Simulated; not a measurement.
# Gradients around a point defect in ZnO with Mg replacing Zn

Defect: Mg replacing Zn, neutral cell, 48 atoms; a supercell of ZnO (wurtzite type, P6_3mc) built from a structure deposited in the COD, with all atoms left at the host's positions.

```
CELL_PARAMETERS angstrom
6.49862 0.00000 0.00000
-4.87396 8.44195 0.00000
0.00000 0.00000 10.41142
ATOMIC_POSITIONS crystal
Mg 0.16667 0.22222 0.25000
Zn 0.16667 0.22222 0.75000
Zn 0.16667 0.55556 0.25000
Zn 0.16667 0.55556 0.75000
Zn 0.16667 0.88889 0.25000
Zn 0.16667 0.88889 0.75000
Zn 0.66667 0.22222 0.25000
Zn 0.66667 0.22222 0.75000
Zn 0.66667 0.55556 0.25000
Zn 0.66667 0.55556 0.75000
Zn 0.66667 0.88889 0.25000
Zn 0.66667 0.88889 0.75000
Zn 0.33333 0.11111 0.00000
Zn 0.33333 0.11111 0.50000
Zn 0.33333 0.44444 0.00000
Zn 0.33333 0.44444 0.50000
Zn 0.33333 0.77778 0.00000
Zn 0.33333 0.77778 0.50000
Zn 0.83333 0.11111 0.00000
Zn 0.83333 0.11111 0.50000
Zn 0.83333 0.44444 0.00000
Zn 0.83333 0.44444 0.50000
Zn 0.83333 0.77778 0.00000
Zn 0.83333 0.77778 0.50000
O 0.33333 0.11111 0.18951
O 0.33333 0.11111 0.68951
O 0.33333 0.44444 0.18951
O 0.33333 0.44444 0.68951
O 0.33333 0.77778 0.18951
O 0.33333 0.77778 0.68951
O 0.83333 0.11111 0.18951
O 0.83333 0.11111 0.68951
O 0.83333 0.44444 0.18951
O 0.83333 0.44444 0.68951
O 0.83333 0.77778 0.18951
O 0.83333 0.77778 0.68951
O 0.16667 0.22222 0.43950
O 0.16667 0.22222 0.93951
O 0.16667 0.55556 0.43950
O 0.16667 0.55556 0.93951
O 0.16667 0.88889 0.43950
O 0.16667 0.88889 0.93951
O 0.66667 0.22222 0.43950
O 0.66667 0.22222 0.93951
O 0.66667 0.55556 0.43950
O 0.66667 0.55556 0.93951
O 0.66667 0.88889 0.43950
O 0.66667 0.88889 0.93951
```

Sites (sets of like atoms) are named by element and the number of their first atom in this list.

The defect sits at fractional position (0.1667, 0.2222, 0.2500).

Level of theory: DFT, PBE, plane waves and PAW, scalar-relativistic, 420 eV cutoff, Γ-centred 3×2×2 k-points, Fermi–Dirac smearing 0.01 eV.

Conventions: |V_zz| ≥ |V_yy| ≥ |V_xx|, η = (V_xx − V_yy)/V_zz, C_Q = eQV_zz/h.

Moments used: Q(25Mg) = 199.4 mb; Q(17O) = -25.58 mb; Q(67Zn) = 122.0 mb.

The last gradient column comes from a run on the pure host: its own cell of 4 atoms at the same lattice, PBE, 12×12×7 k-points, atoms as given. Small differences can come from the two k-meshes. Its pressure is 5 GPa.

Q: List the sites by distance from the defect with their parameters.

A: The run is not spin-polarised.

```csv
site,atoms alike,distance (Å),V_zz (10²¹ V/m²),η,C_Q (MHz),V_zz (η) in the pure host
Mg,1,0.00,0.080,0.03,0.384,Zn 0.095 (0.00)
O37,1,1.97,-3.67,0.00,2.27,-0.18 (0.00)
O27,1,1.98,-3.47,0.08,2.14,-0.18 (0.00)
O25,2,1.98,-3.50,0.07,2.17,-0.18 (0.00)
Zn15,1,3.21,0.026,0.39,0.076,0.095 (0.00)
Zn16,1,3.21,-0.12,0.79,-0.359,0.095 (0.00)
Zn8,1,6.14,0.092,0.03,0.272,0.095 (0.00)
O30,1,6.75,-0.16,0.02,0.098,-0.18 (0.00)
```

The nearest sites are listed, then the nearest (where missing) and the farthest of each element: 8 of 43 sites, with |V_zz| up to 0.21 on the others.

Against the pure host, among the host's own atoms, the gradient tensor moves most on O25 at 1.98 Å, by 3.56 along its most changed direction (V_zz from -0.18 to -3.50, now along another axis); on O30, the farthest listed (6.75 Å), it moves by 0.02. On O27, O25 and Zn16 the largest value lies along another axis than in the host, so the two V_zz can't be compared directly.

The impurity has 4 O at 1.97–1.98 Å; also 1 O at 3.23 Å.

The defect repeats with the cell of 48 atoms, so it feels its images. Zn8 and O30 lie about as near to a second image as to the first, so V_zz and η there (zeros too) aren't those beside a lone defect. The shape of the repeated cell lowers the symmetry of the defect's site from 3m to 1, so η and the spread among like neighbours partly reflect the cell. With a gap of 0.9 eV on this mesh, small gradients can still move by 0.1 × 10²¹ V/m² or more as the k-mesh gets denser. The neighbours have not yet relaxed around the defect (largest force 0.23 eV/Å), so a real crystal will differ.

Of two timed runs behind this (inputs of 4 to 48 atoms), the shorter took 19 s of wall time and the longer 49 s, on 1 to 4 threads of Arm Neoverse N1 or Arm Neoverse V2. Launch command of the longer: `dft run input.yaml --threads 4 --pin off --max-ram 8192MiB --backend cpu --events-out ev --progress --plain --runs-dir out`. The machines were shared, so the times are rough. The program was a development build.
